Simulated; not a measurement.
ScAl:

```
Sc Al
1.0
     3.37035    0.00000    0.00000
     0.00000    3.37035    0.00000
     0.00000    0.00000    3.37035
Sc Al
1 1
Cartesian
  1.6852 1.6852 1.6852
  0.0000 0.0000 0.0000
```

The cell comes from a database or a generator and needn't be the stable form of this composition.

Base run:

```yaml
Program: an electronic-structure code
Functional: PBEsol
Potentials_or_basis: all-electron LAPW, scalar-relativistic
Cutoff: 174 eV (chosen from the basis error)
Basis_error_allowed: 0.001 eV/atom
k_mesh: 8 × 8 × 8
Occupations: gaussian, width 0.02 eV
Spin: no spin polarisation
```

Its results: band gap on the k mesh none (metal or under the smearing width); pressure -1.9 GPa.

Task: The run is repeated on the same cell with these changes: functional from PBEsol to PBE. What comes out?

Result: Band gap on the k mesh none (metal or under the smearing width); pressure 0.5 GPa.

PBE binds less tightly than PBEsol, so the same cell stands under more pressure.

Wall times with 2 atoms in the input: PBE single point, 8.6 s; PBEsol single point, 9.5 s. They ran on one thread of Intel Xeon at 2.7 GHz. The times give a sense of scale, and aren't a controlled comparison. The hosts were shared, so the times are rough. The program was a development build.
